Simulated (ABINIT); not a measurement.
Crystal: NbRu.

```xyz
2
Lattice="3.1840 0.0000 0.0000 0.0000 3.1840 0.0000 0.0000 0.0000 3.1840" Properties=species:S:1:pos:R:3 pbc="T T T"
Ru    1.5920    1.5920    1.5920
Nb    0.0000    0.0000    0.0000
```

```yaml
Program: ABINIT 10.8.3 (patched build)
Task: single point
Functional: PBE
Potentials_or_basis: JTH PAW PBE v2.0
Cutoff: 435 eV
k_mesh: 8 × 8 × 8
Occupations: fermi-dirac, width 0.05 eV
Spin: no spin polarisation
```

On this cell: pressure -2.5 GPa; largest force zero by symmetry; band gap on the k mesh none (metal or under the smearing width).

The same run follows on a disturbed copy (atoms moved at random, drawn with an rms of 0.05 Å):

```
Ru Nb
1.0
     3.18400    0.00000    0.00000
     0.00000    3.18400    0.00000
     0.00000    0.00000    3.18400
Ru Nb
1 1
Direct
  0.50359 0.50824 0.50945
  0.00849 0.99990 0.00095
```

What changes?

The energy (extrapolated to zero smearing) moves by +0.7 meV/atom; pressure -2.4 GPa; largest force 0.082 eV/Å; band gap on the k mesh none (metal or under the smearing width).

Forces on the atoms (eV/Å):
```
Ru   0.029 -0.054 -0.055
Nb  -0.029  0.054  0.055
```

Stress tensor (GPa, compression positive):
```
-2.30 -0.02 -0.02
-0.02 -2.40  0.05
-0.02  0.05 -2.42
```

Of two timed runs behind this (PBE single point; inputs of 2 atoms), the shorter needed 13 s of wall time and the longer 74 s, on one thread of Intel Xeon 6975P-C (Granite Rapids). Launch command: `abinit run.abi > log 2>&1`. The hosts were shared with other jobs.
